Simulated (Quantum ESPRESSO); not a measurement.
NbTe2:

```xyz
3
Lattice="3.7205 0.0000 0.0000 -1.8602 3.2220 0.0000 0.0000 0.0000 7.1483" Properties=species:S:1:pos:R:3 pbc="T T T"
Te    0.0000    2.1480    1.8183
Te    1.8602    1.0740    5.3300
Nb    0.0000    0.0000    0.0000
```

Measurements of this composition are mostly on another form, of space group No. 12.

```yaml
Program: Quantum ESPRESSO 7.5
Task: relaxation of cell and atoms
Functional: PBEsol
Dispersion: D4
Potentials_or_basis: GBRV 1.5 PBEsol
Cutoff: 612 eV
Density_cutoff: 4898 eV
k_mesh: 8 × 8 × 4
Occupations: fermi-dirac, width 0.05 eV
Spin: no spin polarisation
```

At the start: pressure -4.6 GPa; volume 28.56 Å³/atom.

Problem. Where does the relaxation end?

Solution. Over 11 steps the energy falls by 60.0 meV/atom and the volume is 24.59 Å³/atom (-13.9 %); space group P-3m1 (No. 164, to 0.05 Å).

Step by step:
| step | energy change (eV) | largest force (eV/Å) | pressure (GPa) | volume (Å³) |
| --- | --- | --- | --- | --- |
| 1 | 0.0000 | 0.1016 | -4.63 | 85.69 |
| 2 | -0.0264 | 0.0452 | -3.75 | 84.68 |
| 3 | -0.0783 | 0.6141 | 0.12 | 80.53 |
| 4 | -0.0883 | 0.5798 | 0.22 | 80.05 |
| 5 | -0.1324 | 0.0517 | 0.07 | 76.51 |
| 6 | -0.1349 | 0.0580 | -0.17 | 76.84 |
| 7 | -0.1433 | 0.0611 | -0.68 | 77.27 |
| 8 | -0.1593 | 0.0539 | -1.21 | 77.05 |
| 9 | -0.1743 | 0.0210 | -1.12 | 75.55 |
| 10 | -0.1792 | 0.0029 | -0.46 | 74.22 |
| 11 | -0.1801 | 0.0013 | -0.03 | 73.76 |

Final structure:
```cif
data_structure
_symmetry_space_group_name_H-M 'P 1'
_symmetry_Int_Tables_number 1
_cell_length_a 3.6168
_cell_length_b 3.6168
_cell_length_c 6.5112
_cell_angle_alpha 90.000
_cell_angle_beta 90.000
_cell_angle_gamma 120.000
_cell_volume 73.76
loop_
_atom_site_label
_atom_site_type_symbol
_atom_site_fract_x
_atom_site_fract_y
_atom_site_fract_z
_atom_site_occupancy
Te1 Te 0.33333 0.66667 0.28052 1
Te2 Te 0.66667 0.33333 0.71948 1
Nb1 Nb 0.00000 0.00000 0.00000 1
```

Timing: the PBEsol+D4 cell relaxation behind this (3 atoms in its input) took 3.5 min of wall time on 2 MPI ranks of Arm Neoverse V2. The host was shared with other jobs, which can slow a run.
